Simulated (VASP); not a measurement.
# In2Pt (Fm-3m) in VASP: single point with r2SCAN

Aim: the single point of In2Pt with r2SCAN.

All numbers are computed with VASP 6.6.1; they aren't measurements. Logs are shortened: lines on timing, memory, paths and dates and some standing lists are left out, and cuts for length are marked.

## 1. The crystal as given

It takes space group Fm-3m (No. 225, cubic). Conventional cell: a = 6.404 Å, b = 6.404 Å, c = 6.404 Å, α = 90.00°, β = 90.00°, γ = 90.00°. In (site symmetry -43m) has 4 Pt at 2.77 Å as nearest neighbours. Around Pt (site symmetry m-3m) lie 8 In at 2.77 Å.

The cell comes from a database or a generator and needn't be the stable form of this composition.

## 2. Single point, r2SCAN

File POSCAR:

```
In2Pt
1.0
    0.0000000000      3.2018878254      3.2018878254
    3.2018878254      0.0000000000      3.2018878254
    3.2018878254      3.2018878254      0.0000000000
In Pt
2 1
Direct
    0.2500000000      0.2500000000      0.2500000000
    0.7500000000      0.7500000000      0.7500000000
    0.0000000000      0.0000000000      0.0000000000
```

File INCAR.step1:

```
PREC = Accurate
ENCUT = 520
ISMEAR = 0
SIGMA = 0.1
LREAL = False
LASPH = True
NELM = 100
NBANDS = 25
GGA = PE
ALGO = Normal
EDIFF = 1E-4
LWAVE = True
LCHARG = False
```

File INCAR.step2:

```
PREC = Accurate
ENCUT = 520
EDIFF = 1E-6
ISMEAR = 0
SIGMA = 0.1
LREAL = False
LASPH = True
NELM = 100
ALGO = Normal
ISIF = 2
LWAVE = False
LCHARG = True
METAGGA = R2SCAN
LMIXTAU = True
LELF = True
LVHAR = True
NBANDS = 25
ISTART = 1
```

File KPOINTS:

```
Automatic mesh
0
Gamma
  12 12 12
```

Potentials or basis: VASP PAW PBE potentials, release 64 (In_d, Pt).

On the command line:

```sh
> cat potpaw_PBE.64/In_d/POTCAR potpaw_PBE.64/Pt/POTCAR > POTCAR
> cp INCAR.step1 INCAR
> mpirun -np 1 vasp_std > vasp.out
> cp INCAR.step2 INCAR
> mpirun -np 1 vasp_std > vasp.out
```

OUTCAR:

```text
PREC = Accurate
   ENCUT = 520
   EDIFF = 1E-6
   ISMEAR = 0
   LREAL = False
   LASPH = True
   NELM = 100
   ISIF = 2
   METAGGA = R2SCAN
   ISTART = 1

 ion  position               nearest neighbor table
   1  0.250  0.250  0.250-   3 2.77   3 2.77   3 2.77   3 2.77   2 3.20   2 3.20   2 3.20   2 3.20
                             2 3.20   2 3.20
   2  0.750  0.750  0.750-   3 2.77   3 2.77   3 2.77   3 2.77   1 3.20   1 3.20   1 3.20   1 3.20
                             1 3.20   1 3.20
   3  0.000  0.000  0.000-   2 2.77   2 2.77   2 2.77   1 2.77   2 2.77   1 2.77   1 2.77   1 2.77

  LATTYP: Found a face centered cubic cell.
 ALAT       =     6.4037756508

  Lattice vectors:

 A1 = (   0.0000000000,   3.2018878254,   3.2018878254)
 A2 = (   3.2018878254,   0.0000000000,   3.2018878254)
 A3 = (   3.2018878254,   3.2018878254,   0.0000000000)

Analysis of symmetry for initial positions (statically):
=====================================================================
 Subroutine PRICEL returns:
 Original cell was already a primitive cell.

 Routine SETGRP: Setting up the symmetry group for a
 face centered cubic supercell.

 Subroutine GETGRP returns: Found 48 space group operations
 (whereof 48 operations were pure point group operations)
 out of a pool of 48 trial point group operations.

The static configuration has the point symmetry O_h .

Analysis of symmetry for dynamics (positions and initial velocities):
=====================================================================
 Subroutine PRICEL returns:
 Original cell was already a primitive cell.

 Routine SETGRP: Setting up the symmetry group for a
 face centered cubic supercell.

 Subroutine GETGRP returns: Found 48 space group operations
 (whereof 48 operations were pure point group operations)
 out of a pool of 48 trial point group operations.

The dynamic configuration has the point symmetry O_h .

 Subroutine INISYM returns: Found 48 space group operations
 (whereof 48 operations are pure point group operations),
 and found     1 'primitive' translations

----------------------------------------------------------------------------------------

                                     Primitive cell

  volume of cell :      65.6521

  direct lattice vectors                    reciprocal lattice vectors
     0.000000000  3.201887825  3.201887825    -0.156157875  0.156157875  0.156157875
     3.201887825  0.000000000  3.201887825     0.156157875 -0.156157875  0.156157875
     3.201887825  3.201887825  0.000000000     0.156157875  0.156157875 -0.156157875

  length of vectors
     4.528153188  4.528153188  4.528153188     0.270473374  0.270473374  0.270473374

  position of ions in fractional coordinates (direct lattice)
     0.250000000  0.250000000  0.250000000
     0.750000000  0.750000000  0.750000000
     0.000000000  0.000000000  0.000000000

  ion indices of the primitive-cell ions
   primitive index   ion index
                 1           1
                 2           2
                 3           3

----------------------------------------------------------------------------------------

 KPOINTS: Automatic mesh

Automatic generation of k-mesh.
 Grid dimensions read from file:
 generate k-points for:   12   12   12

 Generating k-lattice:

  Cartesian coordinates                     Fractional coordinates (reciprocal lattice)
    -0.013013156  0.013013156  0.013013156     0.083333333  0.000000000  0.000000000
     0.013013156 -0.013013156  0.013013156     0.000000000  0.083333333  0.000000000
     0.013013156  0.013013156 -0.013013156     0.000000000  0.000000000  0.083333333

  Length of vectors
     0.022539448  0.022539448  0.022539448

  Shift w.r.t. Gamma in fractional coordinates (k-lattice)
     0.000000000  0.000000000  0.000000000

 Subroutine IBZKPT returns following result:
 ===========================================

 Found     72 irreducible k-points:

 Following reciprocal coordinates:
            Coordinates               Weight
  0.000000  0.000000  0.000000      1.000000
  0.083333  0.000000  0.000000      8.000000
  0.166667  0.000000  0.000000      8.000000
  0.250000  0.000000  0.000000      8.000000
  0.333333  0.000000  0.000000      8.000000
  0.416667  0.000000  0.000000      8.000000
[... 16 lines left out ...]
  0.500000  0.166667  0.000000     24.000000
 -0.416667  0.166667  0.000000     24.000000
 [... further k-points ...]
   k-points           NKPTS =     72   k-points in BZ     NKDIM =     72   number of bands    NBANDS=     25
   number of dos      NEDOS =    301   number of ions     NIONS =      3
   total plane-waves  NPLWV =  46656
   dimension x,y,z NGX =    36 NGY =   36 NGZ =   36
   dimension x,y,z NGXF=    72 NGYF=   72 NGZF=   72
   ions per type =               2   1
   NGX,Y,Z   is equivalent  to a cutoff of  13.22, 13.22, 13.22 a.u.
   NGXF,Y,Z  is equivalent  to a cutoff of  26.43, 26.43, 26.43 a.u.
 SYSTEM =  unknown system
   PREC   = accura    normal or accurate (medium, high low for compatibility)
   ISTART =      1    job   : 0-new  1-cont  2-samecut
   ICHARG =      0    charge: 1-file 2-atom 10-const
   ISPIN  =      1    spin polarized calculation?
   LNONCOLLINEAR =      F non collinear calculations
   LSORBIT =      F    spin-orbit coupling
   LASPH  =      T    aspherical Exc in radial PAW
   ENCUT  =  520.0 eV  38.22 Ry    6.18 a.u.   8.42  8.42  8.42*2*pi/ulx,y,z
   NELM   =    100;   NELMIN=  2; NELMDL=  0     # of ELM steps
   EDIFF  = 0.1E-05   stopping-criterion for ELM
   LREAL  =      F    real-space projection
   EDIFFG = 0.1E-04   stopping-criterion for IOM
   NSW    =      0    number of steps for IOM
   IBRION =     -1    ionic relax: 0-MD 1-quasi-New 2-CG
   NFREE  =      0    steps in history (QN), initial steepest desc. (CG)
   ISIF   =      2    stress and relaxation
   ISYM   =      2    0-nonsym 1-usesym 2-fastsym
   POTIM  = 0.5000    time-step for ionic-motion
   TEBEG  =    0.0;   TEEND  =   0.0 temperature during run
   PSTRESS=    0.0 pullay stress
   NELECT =      36.0000    total number of electrons
   NUPDOWN=      -1.0000    fix difference up-down
   EMIN   =  10.00;   EMAX   =-10.00  energy-range for DOS
   EFERMI =   0.00;   METHOD = LEGACY
   ISMEAR =     0;   SIGMA  =   0.10  broadening in eV -4-tet -1-fermi 0-gaus
   EFERMI_NEDOS =   21; number of points for ismear=-14 and -15
   IALGO  =     38    algorithm
   IMIX   =      4    mixing-type and parameters
     AMIX     =   0.40;   BMIX     =  1.00
     AMIX_MAG =   1.60;   BMIX_MAG =  1.00
  volume/ion in A,a.u.               =      21.88       147.68
  Fermi-wavevector in a.u.,A,eV,Ry     =   1.339963  2.532163 24.429281  1.795502
  Thomas-Fermi vector in A             =   2.468314
   LORBIT       =      0    0 simple, 1 ext, 2 COOP (PROOUT), +10 PAW based schemes
   METAGGA = R2SCAN    functional components
   LHFCALC =     F    Hartree Fock is set to
   AEXX    =    0.0000 exact exchange contribution
   IVDW    =     0    specifies the selected vdW correction
   LEPSILON=     F    determine dielectric tensor
   LRPA    =     F    only Hartree local field effects (RPA)
 non-spin polarized calculation
 Gauss-broadening in eV      SIGMA  =   0.10
  energy-cutoff  :      520.00
  volume of cell :       65.65
 maximum number of plane-waves:      1807
 NGX is ok and might be reduce to    36
   NGX = 17   NGY = 17   NGZ = 17

 number of electron      36.0000007 magnetization

 Free energy of the ion-electron system (eV)
  ---------------------------------------------------
  ext. energy  EPLUGINS =         0.00000000
  ---------------------------------------------------
  free energy    TOTEN  =       -98.46564253 eV

  energy without entropy =      -98.46017987  energy(sigma->0) =      -98.46291120

 E-fermi :   8.2896     XC(G=0): -11.8628

 val. band max:        8.2813245470   @ k =   0.3333   0.2500   0.0833
 cond. band min:       8.3048005336   @ k =   0.3333   0.2500   0.0000
 fundamental gap:      0.0234759866
 Fermi energy:         8.2895557395

 k-point     1 :       0.0000    0.0000    0.0000
  band No.  band energies     occupation
      1      -7.0645      2.00000
      2      -7.0645      2.00000
      3      -6.8776      2.00000
      4      -6.8776      2.00000
      5      -6.8776      2.00000
      6      -6.5529      2.00000
[... 17 lines left out ...]
     24      14.2388      0.00000
     25      14.6611      0.00000

 k-point     2 :       0.0833    0.0000    0.0000
  band No.  band energies     occupation
      1      -7.0522      2.00000
      2      -7.0522      2.00000
      3      -6.8780      2.00000
      4      -6.8718      2.00000
      5      -6.8718      2.00000
      6      -6.5579      2.00000
[... 17 lines left out ...]
     24      14.3279      0.00000
     25      14.7292      0.00000

 k-point     3 :       0.1667    0.0000    0.0000
  band No.  band energies     occupation
      1      -7.0164      2.00000
      2      -7.0164      2.00000
      3      -6.8763      2.00000
      4      -6.8549      2.00000
      5      -6.8549      2.00000
      6      -6.5728      2.00000
[... 17 lines left out ...]
     24      14.3367      0.00000
     25      15.2306      0.00000

 k-point     4 :       0.2500    0.0000    0.0000
  band No.  band energies     occupation
      1      -6.9595      2.00000
      2      -6.9595      2.00000
      3      -6.8658      2.00000
      4      -6.8281      2.00000
      5      -6.8281      2.00000
      6      -6.5969      2.00000
[... 17 lines left out ...]
     24      15.0160      0.00000
     25      16.1089      0.00000
[... 477 lines left out ...]
 k-point    22 :       0.4167    0.1667    0.0000
  band No.  band energies     occupation
      1      -6.9350      2.00000
      2      -6.8833      2.00000
      3      -6.7550      2.00000
      4      -6.7510      2.00000
      5      -6.7494      2.00000
      6      -6.6929      2.00000
[... 17 lines left out ...]
     24      14.9936      0.00000
     25      18.8441      0.00000

 k-point    23 :       0.5000    0.1667    0.0000
  band No.  band energies     occupation
      1      -6.8644      2.00000
      2      -6.8476      2.00000
      3      -6.7656      2.00000
      4      -6.7342      2.00000
      5      -6.7184      2.00000
      6      -6.6966      2.00000
[... 17 lines left out ...]
     24      15.8223      0.00000
     25      18.9539      0.00000

 k-point    24 :      -0.4167    0.1667    0.0000
  band No.  band energies     occupation
      1      -6.8426      2.00000
      2      -6.8111      2.00000
      3      -6.7844      2.00000
      4      -6.7625      2.00000
      5      -6.7380      2.00000
      6      -6.6744      2.00000
[... 17 lines left out ...]
     24      16.9951      0.00000
     25      17.8431      0.00000

 [... further k-points ...]

------------------------ aborting loop because EDIFF is reached ----------------------------------------

  FORCE on cell =-STRESS in cart. coord.  units (eV):
  Direction    XX          YY          ZZ          XY          YZ          ZX
  --------------------------------------------------------------------------------------
  -------------------------------------------------------------------------------------
  Total        0.1325887      0.1325887      0.1325887      0.0000000      0.0000000      0.0000000
  in kB        3.2357037      3.2357037      3.2357037      0.0000000      0.0000000      0.0000000
  external PRESSURE =       3.2357037 kB  Pullay stress =       0.0000000 kB

 VOLUME and BASIS-vectors are now :
 -----------------------------------------------------------------------------
  energy-cutoff  :      520.00
  volume of cell :       65.65
      direct lattice vectors                 reciprocal lattice vectors
     0.000000000  3.201887825  3.201887825    -0.156157875  0.156157875  0.156157875
     3.201887825  0.000000000  3.201887825     0.156157875 -0.156157875  0.156157875
     3.201887825  3.201887825  0.000000000     0.156157875  0.156157875 -0.156157875

 POSITION                                       TOTAL-FORCE (eV/Angst)
 -----------------------------------------------------------------------------------
      1.60094      1.60094      1.60094        -0.000000     -0.000000     -0.000000
      4.80283      4.80283      4.80283         0.000000      0.000000      0.000000
      0.00000      0.00000      0.00000         0.000000     -0.000000     -0.000000
 -----------------------------------------------------------------------------------
    total drift:                                0.000000      0.000000      0.000000

  FREE ENERGIE OF THE ION-ELECTRON SYSTEM (eV)
  ---------------------------------------------------
  free  energy   TOTEN  =       -98.4656425297 eV

  energy  without entropy=      -98.4601798672  energy(sigma->0) =      -98.46291120
```

It took 5.6 min on 1 thread of AMD EPYC 9R45 (Zen 5), shared host; peak memory 0.26 GiB.

What came out:

- Free energy: -98.4656 eV
- Pressure: 0.3 GPa
- Band gap on the k mesh: none (metal or under the smearing width)

Caveat: the PAW data sets were made with another functional, which shifts forces and pressure a little.
